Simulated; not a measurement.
This is a single-point calculation with the program on a 4-atom cell of GaSe (R3m) from a materials database; the level of theory is LDA. The geometry is the r2SCAN+rVV10 minimum.

```yaml
crystal:
  lattice:
    - [1.8779585794, 1.0842398913, 8.0298776465]
    - [-1.8779585794, 1.0842398913, 8.0298776465]
    - [0.0, -2.1684797827, 8.0298776465]
  atoms:
    - { symbol: Ga, position: [0.9493487663, 0.9493487663, 0.9493487663] }
    - { symbol: Ga, position: [0.0502954175, 0.0502954175, 0.0502954175] }
    - { symbol: Se, position: [0.2346833855, 0.2346833855, 0.2346833855] }
    - { symbol: Se, position: [0.4316724307, 0.4316724307, 0.4316724307] }
kpoints:
  mp_grid: { grid: [8, 8, 8] }
  band_path:
    path:
      - [0.0, 0.0, 0.0]
      - [-0.5, -0.5, -0.5]
      - [-0.5, -0.178821294, -0.821178706]
      - [-0.178821294, 0.178821294, -0.5]
      - [0.0, 0.0, -0.5]
      - [0.0, 0.339410647, -0.339410647]
      - [-0.339410647, 0.0, -0.660589353]
      - [-0.5, 0.0, -0.5]
    npoints: 1
hamiltonian:
  xc: lda
scf:
  occupations: { method: fixed }
  n_extra_bands: 5
output:
  forces: true
  stress: true
  eigenvalues: true
```

In the abridged output below, numbers in square brackets stand for lines, or ends of lines, that were taken out.
```
Functional definition: SPW92
Crystal: 4 atoms, lattice volume = 98.101 Å³
Basis set: ecut = 420 eV, 1929 PW (Γ), FFT grids on a1−a3, a2−a3, a3
Bands: 34, of which v1, the nominal top of the filled ones, is band 29 counted from 1 (28 counted from 0)
Symmetry: 6 space group operations
Space group: R3m (ITA 160)
[1]
SCF 1 converged in 7 iterations: F = -18182.640438 eV  dr2 = 5.70e-8
Free energy (F): -18182.640438 eV
Fermi energy:    7.049101 eV
--- Forces (eV/Å), atoms counted from 1 ---
[2]
--- Stress (GPa, compression-positive) ---
[3]
```

Q: Give the withheld lines. They hold the stress, the forces, the count of irreducible k points.

A:
```
[1]
k-points: 65 of 512 (time reversal used)
[2]
  atom   1  Ga      0.00000      0.00000      0.04079
  atom   2  Ga      0.00000      0.00000    -0.03976
  atom   3  Se      0.00000      0.00000      0.09031
  atom   4  Se      0.00000      0.00000    -0.09132
[3]
       -1.778871       0.000000       0.000000
        0.000000      -1.778871       0.000000
        0.000000       0.000000      -1.599411
  P = ⅓ Tr σ = -1.7191 GPa (-17.191 kbar)
```

LDA gives a direct gap of 0.72 eV at T. The gap is the least over the mesh and the extra points. The mean pressure at these positions is -1.72 GPa, compression counted positive. The largest force is 0.09 eV/Å.

Run as `dft run input.yaml --threads 2 --pin off --max-ram 2211MiB --backend cpu --events-out ev --progress --plain --runs-dir out`. Wall time 12 s on 2 threads of Intel(R) Xeon(R) Platinum 8175M CPU @ 2.50GHz (Skylake/Cascade Lake), with other jobs on the host, load about 0.8 per core; peak host memory 0.47 GiB.

(Simulation; spin polarisation is off.)

The runs are scalar-relativistic, without spin-orbit coupling.
